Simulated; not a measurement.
Geometry optimisation: input, command and trajectory.

```yaml
crystal:
  lattice:
    - [6.3035507983, 0.0, 0.0026333183]
    - [0.0, 3.4325619069, 0.0]
    - [-0.0699841064, 0.0, 35.8063647723]
  atoms:
    - { symbol: Te, position: [0.07757888, 0.75, 0.4427981954] }
    - { symbol: Te, position: [0.92242112, 0.25, 0.5572018046] }
    - { symbol: Te, position: [0.5697103111, 0.25, 0.4591075365] }
    - { symbol: Te, position: [0.4302896889, 0.75, 0.5408924635] }
    - { symbol: Mo, position: [0.8193229193, 0.75, 0.5026976278] }
    - { symbol: Mo, position: [0.1806770807, 0.25, 0.4973023722] }
basis:
  ecutwfc: 420
kpoints:
  mp_grid: { grid: [6, 10, 1] }
hamiltonian:
  xc: pbe
scf:
  occupations: { method: gaussian, width: 0.1 }
output:
  forces: true
  stress: true
  eigenvalues: true
relax:
  adjacent_minimum: "off"
  f_tol: 0.01
  max_steps: 30
  cell: { stress_tol: 0.1, fix: [volume] }
```

```bash
dft run input.yaml --threads 1 --pin off --max-ram 2560MiB --backend cpu --events-out ev --progress --plain --runs-dir out
```

These are results of DFT PBE, scalar-relativistic, plane waves, PAW, not measurements.

The volume is held at 0.97 times that of the relaxed cell.

Of 6 frames 5 are shown, positions in Å and forces in eV/Å; the SCF threshold varies from step to step. Steps run on the plane waves of an earlier cell, with a Pulay correction in the pressure. The basis is chosen afresh for the last frame, the zero of the energies, and at times for earlier ones too; energy and pressure step there, also at an unchanged geometry. The mark taken_back stands on steps that the optimiser undid.

```xyz
6
Lattice="6.3036 0.0000 0.0026 0.0000 3.4326 0.0000 -0.0700 0.0000 35.8064" Properties=species:S:1:pos:R:3:forces:R:3 pbc="T T T" step=1 free_energy_over_end_meV_per_atom=6.95 pressure_GPa=0.58
Te    0.4580    2.5744   15.8552    0.0111    0.0000   -0.5016
Te    5.7755    0.8581   19.9538   -0.0111    0.0000    0.5016
Te    3.5591    0.8581   16.4405   -0.0294    0.0000   -0.2940
Te    2.6745    2.5744   19.3685    0.0294    0.0000    0.2940
Mo    5.1295    2.5744   18.0019   -0.1129    0.0000   -0.0366
Mo    1.1041    0.8581   17.8071    0.1129    0.0000    0.0366
6
Lattice="6.3433 0.0000 0.0031 0.0000 3.4439 0.0000 -0.0678 0.0000 35.4649" Properties=species:S:1:pos:R:3:forces:R:3 pbc="T T T" step=2 free_energy_over_end_meV_per_atom=22.01 pressure_GPa=-0.62 taken_back
Te    0.4549    2.5829   15.5890   -0.0215    0.0000    0.9615
Te    5.8206    0.8610   19.8790    0.0215    0.0000   -0.9615
Te    3.5820    0.8610   16.1630    0.0275    0.0000    0.5887
Te    2.6935    2.5829   19.3050   -0.0275    0.0000   -0.5887
Mo    5.1403    2.5829   17.8309    0.4782    0.0000    0.0013
Mo    1.1353    0.8610   17.6371   -0.4782    0.0000   -0.0013
6
Lattice="6.3511 0.0000 0.0035 0.0000 3.4458 0.0000 -0.0652 0.0000 35.4020" Properties=species:S:1:pos:R:3:forces:R:3 pbc="T T T" step=3 free_energy_over_end_meV_per_atom=0.58 pressure_GPa=0.03
Te    0.4631    2.5843   15.6191   -0.0043    0.0000    0.1108
Te    5.8228    0.8614   19.7865    0.0043    0.0000   -0.1108
Te    3.5843    0.8614   16.2136    0.0137    0.0000    0.0185
Te    2.7016    2.5843   19.1919   -0.0137    0.0000   -0.0185
Mo    5.1685    2.5843   17.7988    0.0416    0.0000    0.0244
Mo    1.1173    0.8614   17.6067   -0.0416    0.0000   -0.0244
6
Lattice="6.3624 0.0000 0.0033 0.0000 3.4520 0.0000 -0.0669 0.0000 35.2760" Properties=species:S:1:pos:R:3:forces:R:3 pbc="T T T" step=4 free_energy_over_end_meV_per_atom=0.16 pressure_GPa=0.02
Te    0.4634    2.5890   15.5639   -0.0021    0.0000    0.0414
Te    5.8321    0.8630   19.7154    0.0021    0.0000   -0.0414
Te    3.5910    0.8630   16.1542    0.0064    0.0000    0.0064
Te    2.7045    2.5890   19.1251   -0.0064    0.0000   -0.0064
Mo    5.1765    2.5890   17.7359    0.0288    0.0000    0.0066
Mo    1.1190    0.8630   17.5434   -0.0288    0.0000   -0.0066
6
Lattice="6.3720 0.0000 0.0026 0.0000 3.4605 0.0000 -0.0709 0.0000 35.1355" Properties=species:S:1:pos:R:3:forces:R:3 pbc="T T T" step=6 free_energy_over_end_meV_per_atom=0.00 pressure_GPa=0.01
Te    0.4631    2.5954   15.4988   -0.0001    0.0000    0.0004
Te    5.8380    0.8651   19.6393    0.0001    0.0000   -0.0004
Te    3.5959    0.8651   16.0884    0.0000    0.0000   -0.0044
Te    2.7051    2.5954   19.0496    0.0000    0.0000    0.0044
Mo    5.1835    2.5954   17.6655    0.0059    0.0000    0.0062
Mo    1.1176    0.8651   17.4726   -0.0059    0.0000   -0.0062
```

Time: 6.8 min on 1 thread of Arm Neoverse V1, on a shared host, peak memory 1.2 GiB.

The cell holds layers, and where no dispersion correction was added their binding is poorly described.